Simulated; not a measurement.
## LuAu: levels along high-symmetry lines

```
Lu Au
1.0
     3.49665    0.00000    0.00000
     0.00000    3.49665    0.00000
     0.00000    0.00000    3.49665
Lu Au
1 1
Direct
  0.50000 0.50000 0.50000
  0.00000 0.00000 0.00000
```

Atoms are numbered in the order listed.

Structure from Materials Project entry mp-11249 (possibly hypothetical), not relaxed further.

Spin–orbit coupling is left out, though it moves levels of the heavy atoms by tenths of an eV or more.

These are results of DFT, r2SCAN, all-electron LAPW, scalar-relativistic, not measurements.

Settings: a Γ-centred 12×12×12 k mesh, Fermi–Dirac smearing of 0.05 eV, basis error target 0.5 meV/atom, no spin polarisation.

Points in fractions of the reciprocal vectors of this cell: Γ (0, 0, 0), X (0, 0.5, 0), M (0.5, 0.5, 0), R (0.5, 0.5, 0.5). The path joins them by straight lines in the order Γ–X–M–Γ–R–X–R–M; legs that retrace an earlier one aren't tabulated. Energies are in eV from the Fermi level.

List the levels at X between -5 and 5 eV.

-4.86 (×2), -4.46, -4.23, -3.19, 0.46, 1.86 (×2), 4.89.

List the levels at Γ between -5 and 5 eV.

-4.81 (×3), 1.50 (×2).

List the levels at M between -5 and 5 eV.

-4.02, -2.86, -0.20 (×2), 1.84, 4.66 (×2).

What is the band gap?

none: bands cross the Fermi level, a metal.

Cost: the run behind this (2 atoms in its input) took 82 s (wall time) on one thread of Arm Neoverse V1, with a peak memory of 0.71 GiB. Command: `dft run input.yaml --threads 1 --pin off --max-ram 2048MiB --backend cpu --events-out ev --progress --plain --runs-dir out`. The host was shared, so the time is rough. The program was a development build.
